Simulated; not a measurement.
**A run on SiO2 that went wrong**

Someone meant to compute SiO2 with PBE, plane waves and PAW and wrote this input.

```yaml
crystal:
  lattice:
    - [4.2573816869, -2.4585013378, 0.0]
    - [4.2573816869, 2.4585013378, 0.0]
    - [0.0, 0.0, 5.407]
  atoms:
    - { symbol: Si, position: [0.4701, 0.0, 0.1667] }
    - { symbol: Si, position: [0.52995, 0.47005, 0.5] }
    - { symbol: Si, position: [0.0, 0.5299, 0.8333] }
    - { symbol: O, position: [0.2671, 0.5861, 0.7147] }
    - { symbol: O, position: [0.8536, 0.4137, 0.6193] }
    - { symbol: O, position: [0.5863, 0.1464, 0.3807] }
    - { symbol: O, position: [0.146, 0.2679, 0.0493] }
    - { symbol: O, position: [0.4139, 0.7329, 0.2853] }
    - { symbol: O, position: [0.7321, 0.854, 0.9507] }
basis:
  ecutwfc: 420
kpoints:
  mp_grid: { grid: [6, 6, 4] }
hamiltonian:
  xc: pbe
scf:
  occupations: { method: gaussian, width: 0.02 }
output:
  forces: true
  stress: true
  eigenvalues: true
magnetization:
  spin_orbit: true
```

Command:

```bash
dft run input.yaml --threads 2 --pin off --max-ram 5120MiB --backend cpu --events-out ev --progress --plain --runs-dir out
```

From the log:

```text
Error: inconsistent input (magnetization.spin_orbit, magnetization.noncollinear): true requires noncollinear: true — spin–orbit coupling acts on 2-spinor wavefunctions; set both flags
```

Task: What is the cause?
A. An atom left out of the cell, with fixed occupations
B. An SCF threshold too tight for the iterations allowed
C. An unconverged density accepted at the iteration limit
D. Spin-orbit coupling without non-collinear spin
E. Cartesian positions typed as fractional ones

Result: D. The coupling acts on two-component spinors. The cure is the spin-orbit key removed, as no coupling was intended (to keep it, non-collinear spin must be switched on).

Mended input, as a difference:

```diff
-magnetization:
-  spin_orbit: true
```

With the mended input the run converges and gives a pressure of 6.99 GPa, a largest force of 0.414 eV/Å, a gap on the mesh of 5.99 eV.

The mended run took 20 s on 2 threads of Intel(R) Xeon(R) Processor @ 2.50GHz (Skylake/Cascade Lake), on a shared host, peak memory 0.45 GiB.